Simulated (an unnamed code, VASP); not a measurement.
# Two plane-wave programs on CuO

```
Cu O
1.0
     2.87950    0.00000    0.00000
     0.03907    2.87928    0.00000
     0.01750    0.01724    5.17634
Cu O
2 2
Direct
  0.00000 0.50000 0.00000
  0.50000 0.00000 0.50000
  0.99842 0.00167 0.74989
  0.00158 0.99833 0.25011
```

The cell comes from a database or a generator and needn't be the stable form of this composition.

Alike in both runs: functional PBEsol; k mesh 9 × 9 × 5; occupations fermi-dirac, width 0.05 eV; no spin polarisation.

```csv
,VASP,unnamed code
version,VASP 6.6.1,unnamed code
potentials or method,"VASP PAW PBE potentials, release 64 (Cu, O)",unnamed-code PAW
plane-wave cutoff (eV),520,420
valence electrons in the cell,34,50
task,single point,band structure
```

```csv
,VASP,unnamed code,unnamed code less VASP
gap on the k mesh at the Fermi level (eV),none,none,-
pressure (GPa),-1.3,-2.0,-0.73
largest component of the traceless stress (GPa),2.31,2.63,+0.313
rms of the force components (eV/Å),0.005,0.005,+0.0002
```

Atom by atom the forces differ by 0.000 eV/Å (rms over components). A gap of «none» marks a metal or a gap that the smearing closes. The functional is the same, so the differences come from potentials, cutoffs and numerics. The two sets of potentials don't hold the same shells in valence.

Caveats: the run has no spin polarisation; semilocal functionals often make such compounds metallic where correlation or magnetic order opens a gap, which also shifts bond lengths; the PAW data sets were made with another functional, which shifts forces and pressure a little (VASP); the pressure holds a Pulay correction of +0.7 GPa for the finite cutoff (unnamed code); the PAW data sets come from PBE, with cores solved anew for the run's functional, which leaves a small shift of forces and pressure (unnamed code).

Cost of the runs:

- unnamed code: 16 s of wall time on 1 thread of an Intel Xeon at 2.3 GHz, started by `dft run input.yaml --threads 1 --pin off --max-ram 3584MiB --backend cpu --events-out ev --progress --plain --runs-dir out`.

Each time is that of a single run on a shared host, so it is rough. A time includes anything else that the run computed. The unnamed code was a development build.
